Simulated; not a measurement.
Input and command of a calculation (plane waves; scalar-relativistic PAW potentials unless the input names others):

```yaml
crystal:
  lattice:
    - [0.0, 1.26393926, 1.26393926]
    - [1.26393926, 0.0, 1.26393926]
    - [1.26393926, 1.26393926, 0.0]
  atoms:
    - { symbol: B, position: [0.0, 0.0, 0.0] }
    - { symbol: As, position: [0.75, 0.75, 0.75] }
basis:
  ecutwfc: 420
kpoints:
  mp_grid: { grid: [10, 10, 10] }
hamiltonian:
  xc: lda
scf:
  occupations: { method: gaussian, width: 0.05 }
  max_iter: 60
output:
  forces: true
  eigenvalues: true
  stress: true
```

```bash
dft run input.yaml --threads 1 --pin off --max-ram 2560MiB --backend cpu --events-out ev --progress --plain --runs-dir out
```

Abridged log:
```
Basis set: ecut = 420 eV, 65 PW (Γ)
Bands: 13, of which v1, the nominal top of the filled ones, is band 9 counted from 1 (8 counted from 0)
Symmetry: 24 space group operations
k-points: 47 of 1000 (time reversal used)
SCF iter   1: F=—  HF=-4825.832921 eV  |F-HF|=—  |Δ(HF+E_count)|=         —  Δρ=2.70e0  dr2=1.12e2  ethr=1.77e-3  ⟨swp⟩=9.7  Hψ=5895  notcnv=0
SCF iter   2: F=—  HF=-4780.191884 eV  |F-HF|=—  |Δ(HF+E_count)|=    4.56e1  Δρ=1.21e0  dr2=1.87e1  ethr=1.77e-3  ⟨swp⟩=9.7  Hψ=3035  notcnv=0  defer=12
SCF iter   3: F=—  HF=-4778.098773 eV  |F-HF|=—  |Δ(HF+E_count)|=    2.09e0  Δρ=1.12e-1  dr2=9.60e-2  ethr=1.77e-3  ⟨swp⟩=8.1  Hψ=2777  notcnv=0  defer=9
SCF iter   4: F=—  HF=-4778.196295 eV  |F-HF|=—  |Δ(HF+E_count)|=   9.75e-2  Δρ=5.46e-2  dr2=4.01e-2  ethr=5.33e-4  ⟨swp⟩=6.0  Hψ=2030  notcnv=0  defer=8
SCF iter   5: F=—  HF=-4778.201794 eV  |F-HF|=—  |Δ(HF+E_count)|=   5.50e-3  Δρ=2.31e-2  dr2=6.80e-3  ethr=2.23e-4  ⟨swp⟩=3.8  Hψ=1462  notcnv=0  defer=9
SCF iter   6: F=—  HF=-4778.202844 eV  |F-HF|=—  |Δ(HF+E_count)|=   1.05e-3  Δρ=5.93e-3  dr2=4.02e-4  ethr=3.78e-5  ⟨swp⟩=3.6  Hψ=1214  notcnv=0  defer=9
SCF iter   7: F=—  HF=-4778.202874 eV  |F-HF|=—  |Δ(HF+E_count)|=   2.99e-5  Δρ=1.19e-3  dr2=1.66e-5  ethr=2.23e-6  ⟨swp⟩=2.8  Hψ=1015  notcnv=0  defer=9
SCF iter   8: F=—  HF=-4778.202885 eV  |F-HF|=—  |Δ(HF+E_count)|=   1.09e-5  Δρ=1.27e-4  dr2=1.95e-7  ethr=9.21e-8  ⟨swp⟩=2.9  Hψ=1126  notcnv=0  defer=8
SCF iter   9: F=-4778.202885 eV  HF=-4778.202885 eV  |F-HF|=2.10e-9  |Δ(HF+E_count)|=   3.16e-7  Δρ=1.55e-5  dr2=3.22e-9  ethr=5.56e-10  ⟨swp⟩=12.1  Hψ=5328  notcnv=0
SCF 1 converged in 9 iterations: F = -4778.202885 eV  dr2 = 3.22e-9
SCF converged after 9 iterations
Free energy (F): -4778.202885 eV
Harris-Foulkes:  -4778.202885 eV  (|F-HF|=2.10e-9)
Internal energy: -4778.202222 eV  (E = F + TS)
E sigma→0 (E₀):  -4778.202554 eV
Entropy (-TS):   -0.000663 eV (-0.332 meV/atom)
Fermi energy:    86.202838 eV
--- Forces (eV/Å), atoms counted from 1 ---
  atom   1  B      0.00000000     0.00000000     0.00000000
  atom   2  As     0.00000000     0.00000000     0.00000000
--- Stress (GPa, compression-positive) ---
     9774.539078       0.000000       0.000000
        0.000000    9774.539078       0.000000
        0.000000       0.000000    9774.539078
  P = ⅓ Tr σ = 9774.5391 GPa (97745.391 kbar)
```

Task: The run was meant for a cell not far from equilibrium. What is wrong with this input?

Result: The fault is a lattice far too small (lattice vectors times 0.529). Setting it back cures it. The run converged all the same, with an energy at zero smearing 72.7 eV/atom above the reference's, pressure 9774.54 GPa, largest force 0.000 eV/Å, no gap on the mesh, so convergence alone doesn't show that an input is right. A reference run of the cell with lattice vectors 0.0000 2.3885 2.3885; 2.3885 0.0000 2.3885; 2.3885 2.3885 0.0000 Å and the atoms in their places converged with pressure -3.93 GPa, largest force 0.000 eV/Å, gap on the mesh 1.13 eV.

The run took 1.1 s on 1 thread of Arm Neoverse V2 (shared host), peak memory 0.24 GiB.